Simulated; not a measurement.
Take a crystal in which Sb has been replaced by As on all its sites, with the cell rescaled by a rough guess (in some cases also distorted within its space group) and nothing relaxed:

```
Ba As O
1.0
    -2.51972    2.51972    8.83872
     2.51972   -2.51972    8.83872
     2.51972    2.51972   -8.83872
Ba As O
4 2 1
Direct
  0.32751 0.32751 0.00000
  0.67249 0.67249 0.00000
  0.50000 0.00000 0.50000
  0.00000 0.50000 0.50000
  0.13680 0.13680 0.00000
  0.86320 0.86320 0.00000
  0.50000 0.50000 0.00000
```

Method: DFT PBE, scalar-relativistic, plane waves, PAW.

Plane waves to 420 eV, a k mesh through Γ of 8×8×8 on the computed 7-atom cell and Gaussian smearing (0.02 eV); no spin polarisation.

Question: Will this cell want to expand or contract, and how hard?

Answer: The pressure is 1.9 GPa (positive in compression), so the cell would expand.

Question: Is it a metal on this mesh?

Answer: No: the gap is 0.67 eV, the least direct gap 0.67 eV.

Question: What is its energy against the elements in their standard states?

Answer: -1.511 eV/atom at this unrelaxed geometry, with the elements in the same functional.

Spin-orbit coupling is left out, which matters for the bands of heavy elements.

Cost: 4 timed runs behind this took 3.5 to 42 s of wall time each, on one thread (processor not recorded). Of these: PBE single point, 42 s. The program was a development build.
